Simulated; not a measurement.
# Two states of NiF₂

```yaml
crystal:
  lattice:
    - [4.59050, 0.00000, 0.00000]
    - [0.00000, 4.59050, 0.00000]
    - [0.00000, 0.00000, 3.04434]
  atoms:
    - { symbol: Ni, position: [0.00000, 0.00000, 0.00000] }
    - { symbol: Ni, position: [0.50000, 0.50000, 0.50000] }
    - { symbol: F, position: [0.30356, 0.30356, 0.00000] }
    - { symbol: F, position: [0.19644, 0.80356, 0.50000] }
    - { symbol: F, position: [0.69644, 0.69644, 0.00000] }
    - { symbol: F, position: [0.80356, 0.19644, 0.50000] }
```

Level: r2SCAN, with U_eff = 5.4 eV on Ni d (all-electron-ortho-atomic projectors); 500 eV; 5×5×8 Γ-centred mesh; fermi-dirac occupations (width 0.1 eV); the program, fixed geometry.

State A: Ni1 up, Ni2 up (collinear spin). State B: Ni1 down, Ni2 up (collinear spin).

Which state is lower, and how do they differ?

State B is lower by 4.5 meV an atom at zero smearing.

```json
{"state": "A", "free energy (meV/atom)": "4.5", "largest moment in a small sphere (μB)": "1.78", "net moment (μB/cell)": "4.00", "gap on mesh (eV)": "5.56", "pressure (GPa)": "7.6", "largest force (eV/Å)": "0.10"}
{"state": "B", "free energy (meV/atom)": "0.0", "largest moment in a small sphere (μB)": "1.77", "net moment (μB/cell)": "0.00", "gap on mesh (eV)": "6.10", "pressure (GPa)": "7.4", "largest force (eV/Å)": "0.12"}
```

Origin: a database entry at a rescaled volume. Caveats: gaps of Fe, Co and Ni magnets come out low on these datasets; an odd or shifted mesh can miss the band edges, so this level's true gap may be smaller.

Timing: of two timed runs behind this (inputs of 6 atoms), the shorter took 62 s of wall time and the longer 2.6 min, on one thread (processor not recorded). The program was a development build.
